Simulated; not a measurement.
GaP: the effect of functional

GaP:

```
Ga P
1.0
     3.89227    0.00000    0.00000
    -1.94614    3.37081    0.00000
     0.00000    0.00000    6.41627
Ga P
2 2
Direct
  0.33333 0.66667 0.00005
  0.66667 0.33333 0.50005
  0.33333 0.66667 0.37395
  0.66667 0.33333 0.87395
```

Measurements of this composition are mostly on another form, of space group No. 216.

The cell isn't the ideal one: volume scaled by 1.04.

Alike in all runs:

```yaml
Program: an electronic-structure code
Task: single point
Potentials_or_basis: all-electron LAPW, scalar-relativistic
Basis_error_allowed: 0.002 eV/atom
k_mesh: 8 × 8 × 4
Occupations: fermi-dirac, width 0.05 eV
Spin: no spin polarisation
```

```csv
functional,cutoff,gap on the mesh (eV),pressure (GPa),largest force (eV/Å)
LDA,246 eV (chosen from the basis error),1.09,-5.5,0.02
PBEsol,246 eV (chosen from the basis error),?,?,?
r2SCAN,245 eV (chosen from the basis error),1.63,-3.1,0.01
```

**Question.** What does the run with functional PBEsol give?

**Answer.** gap on the mesh 1.18 eV; pressure -3.5 GPa; largest force 0.01 eV/Å.

A k mesh can miss the band edges.

Wall-clock times with 4 atoms in the input: LDA single point, 20 s; PBEsol single point, 22 s; r2SCAN single point, 22 s. They ran on 2 threads of Arm Neoverse V1. The times give a sense of scale, and aren't a controlled comparison. The hosts were shared, and the program was a development build.
